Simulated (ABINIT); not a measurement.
An input for ABINIT 10.8.3 (patched build) (RbCl):

File run.abi:

```
# Datasets
ndtset 3

# Pseudopotentials
pp_dirpath "./"
pseudos "Rb.upf, Cl.upf"

# Structure
acell 3.93597051 3.93597051 3.93597051 Angstrom
rprim
     1.0000000000     0.0000000000     0.0000000000
     0.0000000000     1.0000000000     0.0000000000
     0.0000000000     0.0000000000     1.0000000000
ntypat 2
znucl 37 17
natom 2
typat 1 2
xred
            0.0            0.0            0.0
            1/2            1/2            1/2

# Plane-wave basis
ecut 680.284656 eV

# k points
kptopt 1
ngkpt 4 4 4
nshiftk 1
shiftk 0.11 0.21 0.31
chksymbreak 0
istwfk *1

# Exchange and correlation
ixc 23

# Bands and occupations
occopt 1

# SCF cycle
nstep 75
diemac 6.0

# Output
iomode 3
prteig 0
prtebands 0

# Dataset 1: ground state
nband1 8
tolvrs1 1.0e-12
prtden1 1
prtwf1 0
ngkpt1 4 4 4
nshiftk1 1
shiftk1 0.0 0.0 0.0

# Dataset 2: empty bands at fixed density
iscf2 -2
getden2 1
nband2 18
nbdbuf2 4
tolwfr2 1.0e-12
nstep2 120
prtden2 0

# Dataset 3: Bethe-Salpeter equation, Tamm-Dancoff
optdriver3 99
getwfk3 2
getden3 1
bs_calctype3 1
mbpt_sciss3 2.8 eV
bs_exchange_term3 1
bs_coulomb_term3 21
mdf_epsinf3 2.68
bs_coupling3 0
bs_algorithm3 1
bs_loband3 9
nband3 12
ecutwfn3 25.0
ecuteps3 3.0
bs_freq_mesh3 0.0 17.0 0.05 eV
zcut3 0.1 eV
inclvkb3 2
```

Potentials or basis: PseudoDojo NC SR PBEsol v0.4 stringent.

Run with:

```sh
$ abinit run.abi > log 2>&1
```

**Question.** Does this run start?

**Answer.** The run stopped without a result. It printed:

run.abo:

```text
.Version 10.8.3 of ABINIT
 DATASET    1 : space group Pm -3 m (#221); Bravais cP (primitive cubic)
================================================================================
 Values of the parameters that define the memory need for DATASET  1.
     intxc =       0    ionmov =       0      iscf =       7    lmnmax =       6
     lnmax =       6     mgfft =      36  mpssoang =       3    mqgrid =    3001
     natom =       2  nloc_mem =       1    nspden =       1   nspinor =       1
    nsppol =       1      nsym =      48    n1xccc =    2501    ntypat =       2
    occopt =       1   xclevel =       2
       mpw =        2517          nfft =       46656          nkpt =          10
[... 490 lines left out ...]
 q = (  0.000000  0.000000  1.183780) [r.l.u.]
 q = (  1.183780  0.000000  0.000000) [r.l.u.]
 q = (  0.000000  1.183780  0.000000) [r.l.u.]
 q = (  0.000000  0.000000  1.183780) [r.l.u.]
 Number of electrons calculated from density =   16.0000; Expected =   16.0000
 average of density, n =  0.038884
 r_s =    1.8311
 omega_plasma =   19.0213 [eV]

--- !ERROR
message: |
    Wrong number of transitions: my_hsize= 0
...
```

The ABINIT run behind this (2 atoms in its input) lasted 65 s of wall time on one thread of Arm Neoverse V1. The host was shared with other jobs, which can slow a run.
